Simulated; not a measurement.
**Na₃Hg: what symmetry allows forces and stress to be**

```xyz
4
Lattice="2.7391 1.5814 4.8808 -2.7391 1.5814 4.8808 0.0000 -3.1629 4.8808" Properties=species:S:1:pos:R:3 pbc="T T T"
Na    0.0000    0.0000    7.1847
Na    0.0000    0.0000    3.9485
Na    0.0000    0.0000   10.9313
Hg    0.0000    0.0000   -0.1010
```

Method: DFT PBEsol, scalar-relativistic, plane waves, PAW.

Plane waves to 420 eV, a k mesh through Γ of 9×9×9 on the computed 4-atom cell and Gaussian smearing (0.10 eV); no spin polarisation.

This distorted cell has space group R3m, with 6 operations.

Q: Without a calculation: in which directions can each atom feel a force?

A: A force must be left unchanged by every operation that keeps its atom in place, so it lies in the space that those operations leave fixed. Atoms that the group maps onto each other feel forces of one size.
```
atom site symmetry operations at the site equivalent to atom allowed force (Cartesian)
 Na1             3m                       6                   1   along (0.00, 0.00, 1.00)
 Na2             3m                       6                   2   along (0.00, 0.00, 1.00)
 Na3             3m                       6                   3   along (0.00, 0.00, 1.00)
 Hg4             3m                       6                   4   along (0.00, 0.00, 1.00)
```

That leaves 4 independent force components of 12, tied by 1 condition that the forces sum to zero, so 3 remain. A relaxation in this cell that keeps the symmetry moves the atoms in these directions alone.

Q: And the stress tensor?

A: It must be invariant under the point group, which leaves 2 independent components: yz, xz, xy vanish; xx = yy.

Q: Do the computed values obey this?

A: Yes. Forces (eV/Å):
```
Na1  0.000  0.000  0.235
Na2  0.000  0.000 -0.227
Na3  0.000  0.000 -0.058
Hg4  0.000  0.000  0.051
```

Stress (GPa, compression positive, xx yy zz yz xz xy): -1.09 -1.09 -1.29 0.00 0.00 0.00. The program imposes the same operations on density, forces and stress, so this confirms the analysis and is no independent test of the calculation.

Spin–orbit coupling is left out, which can shift energies with elements as heavy as these.

The PBEsol single point behind this (4 atoms in its input) took 11 s of wall time on one thread (processor not recorded). The program was a development build.
